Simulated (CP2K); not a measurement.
HgS:

```
Hg S
1.0
     4.13778    0.00000    0.00000
     2.06889    3.58342    0.00000
     2.06889    1.19447    3.37848
Hg S
1 1
Direct
  0.00000 0.00000 0.00000
  0.75000 0.75000 0.75000
```

Measurements of this composition are mostly on another form, of space group No. 152.

Base run:

| Property | Result |
| --- | --- |
| Program | CP2K 2026.2 |
| Functional | AM05 |
| Potentials or basis | POTENTIAL_UZH Hg GTH-PBE-q12, S GTH-PBE-q6; TZVP-MOLOPT-PBE-GTH basis |
| Density cutoff | 9184 eV |
| k mesh | 8 × 8 × 8 |
| Occupations | fermi-dirac, width 0.05 eV |
| Spin | no spin polarisation |

Its results: band gap on the k mesh none (metal or under the smearing width); pressure 2.4 GPa.

After a change of settings the same cell gave: band gap on the k mesh none (metal or under the smearing width); pressure 6.9 GPa. Which change was it?
A. functional from AM05 to LDA
B. functional from AM05 to BEEF-vdW
C. functional from AM05 to r2SCAN
D. functional from AM05 to BLYP

B.

Caveats: the potentials were made for another functional, which shifts forces and pressure; spin-orbit coupling is left out, which moves the levels of the heavy elements; the basis of atomic orbitals isn't converged, which shifts pressures, moduli and gaps.

Runs at the PBE level aren't shown here.

Time and hardware: 6 timed runs behind this (inputs of 2 atoms) took 34 to 73 s of wall time each (median 36 s), on one thread of Arm Neoverse V2. For example: AM05 band structure, 34 s; LDA band structure, 34 s; BLYP band structure, 36 s; BEEF-vdW band structure, 40 s; r2SCAN band structure, 73 s. Each time covers all that its run computed. The hosts were shared with other jobs.
